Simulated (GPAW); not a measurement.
A calculation with GPAW 26.7.0 of ScGa3 (cli, structure from a POSCAR):

Contents of POSCAR:

```
ScGa3
1.0
    4.0950000000      0.0000000000      0.0000000000
    0.0000000000      4.0950000000      0.0000000000
    0.0000000000      0.0000000000      4.0950000000
Ga Sc
3 1
Direct
    0.5000000000      0.5000000000      0.0000000000
    0.5000000000      0.0000000000      0.5000000000
    0.0000000000      0.5000000000      0.5000000000
    0.0000000000      0.0000000000      0.0000000000
```

Potentials or basis: GPAW PAW data sets (gpaw-data 1.2.1), pw.

Run with:

```console
$ OMP_NUM_THREADS=1 gpaw run POSCAR -p 'mode=PW(600),xc=PBE,kpts={size:(7,7,7),gamma:True},occupations={name:fermi-dirac,width:0.05},nbands=22,convergence={density:1e-05,energy:1e-05},maxiter=150,txt=gpaw.txt' --properties efs -w gs.gpw
```

Task: Write the same calculation in another form: ASE script, structure typed inline.

Result: As run:

run.py

```python
from ase import Atoms
from ase.dft.bandgap import bandgap
from ase.io import write
from ase.units import Bohr, GPa
from gpaw import GPAW, PW
from gpaw.elf import elf_from_dft_calculation

atoms = Atoms(['Ga', 'Ga', 'Ga', 'Sc'],
              cell=[[4.095, 0.0, 0.0],
                    [0.0, 4.095, 0.0],
                    [0.0, 0.0, 4.095]],
              scaled_positions=[[0.5, 0.5, 0.0],
                                [0.5, 0.0, 0.5],
                                [0.0, 0.5, 0.5],
                                [0.0, 0.0, 0.0]],
              pbc=True)

calc = GPAW(mode=PW(600),
            xc='PBE',
            kpts={'size': (7, 7, 7), 'gamma': True},
            occupations={'name': 'fermi-dirac', 'width': 0.05},
            nbands=22,
            convergence={'density': 1e-05, 'energy': 1e-05},
            maxiter=150,
            txt='gpaw.txt')
atoms.calc = calc
energy = atoms.get_potential_energy()
forces = atoms.get_forces()
stress = atoms.get_stress()
calc.write('gs.gpw')
write('result.traj', atoms)
print(f'Energy: {energy:.6f} eV')
print('Forces (eV/A):')
print(forces.round(4))
print('Stress (GPa):', (stress / GPa).round(3))
print('Fermi level:', round(calc.get_fermi_level(), 4), 'eV')
print(f'Gap: {bandgap(calc)[0]:.4f} eV, direct: {bandgap(calc, direct=True)[0]:.4f} eV')

# fields on the real-space grid
write('density.cube', atoms, data=calc.get_pseudo_density() * Bohr**3)
write('potential.cube', atoms, data=calc.get_electrostatic_potential())
write('elf.cube', atoms, data=elf_from_dft_calculation(calc).data)
```

Potentials or basis: GPAW PAW data sets (gpaw-data 1.2.1), pw.

Launch:

```sh
$ OMP_NUM_THREADS=1 python run.py
```

Both were run:

|  | cli, structure from a POSCAR | ASE script, structure typed inline |
| --- | --- | --- |
| Pressure | 1.5 GPa | 1.5 GPa |
| Band gap on the k mesh | none (metal or under the smearing width) | none (metal or under the smearing width) |

Keys that steer only the numerical path or the files written may differ.

Of two timed runs behind this (PBE single point; inputs of 4 atoms), the shorter took 15 s of wall time and the longer 16 s, on one thread of Arm Neoverse V2. The hosts were shared, so the times are rough.
